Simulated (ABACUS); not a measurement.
CsH:

```
Cs H
1.0
     3.81841    0.00000    0.00000
     0.00000    3.81841    0.00000
     0.00000    0.00000    3.81841
Cs H
1 1
Direct
  0.00000 0.00000 0.00000
  0.50000 0.50000 0.50000
```

The cell comes from a database or a generator and needn't be the stable form of this composition.

| Quantity | Value |
| --- | --- |
| Program | ABACUS 3.10.1 |
| Task | single point |
| Functional | PBE |
| Potentials or basis | PseudoDojo NC SR 0.4.1 PBE standard |
| Cutoff | 993 eV |
| Density cutoff | 3973 eV |
| Basis | plane waves |
| k mesh | 7 × 7 × 7 |
| Occupations | fermi-dirac, width 0.05 eV |
| Spin | no spin polarisation |

On this cell: pressure 0.3 GPa; largest force zero by symmetry; band gap on the k mesh 3.07 eV, indirect (least direct gap 3.18 eV).

The same run follows on a disturbed copy (atoms moved at random, drawn with an rms of 0.05 Å):

```
Cs H
1.0
     3.81841    0.00000    0.00000
     0.00000    3.81841    0.00000
     0.00000    0.00000    3.81841
Cs H
1 1
Cartesian
  -0.0630 -0.0007 -0.0182
  1.9216 1.8842 1.9297
```

Question: What changes?

Answer: The energy moves by +0.7 meV/atom; pressure 0.3 GPa; largest force 0.032 eV/Å; band gap on the k mesh 3.08 eV, indirect (least direct gap 3.18 eV).

Forces on the atoms (eV/Å):
```
Cs   0.027 -0.009  0.014
H   -0.027  0.009 -0.014
```

Caveats: spin-orbit coupling is left out, which moves the levels of the heavy elements; an odd mesh through Γ misses points on the zone boundary, where band edges often lie.

Time and hardware: of two timed runs behind this (PBE single point; inputs of 2 atoms), the shorter took 2.9 s of wall time and the longer 19 s, on 4 MPI ranks of Intel Xeon Platinum 8488C (Sapphire Rapids). Launch command: `OMP_NUM_THREADS=1 mpirun -np 4 abacus > log`. The hosts were shared with other jobs, which can slow a run.
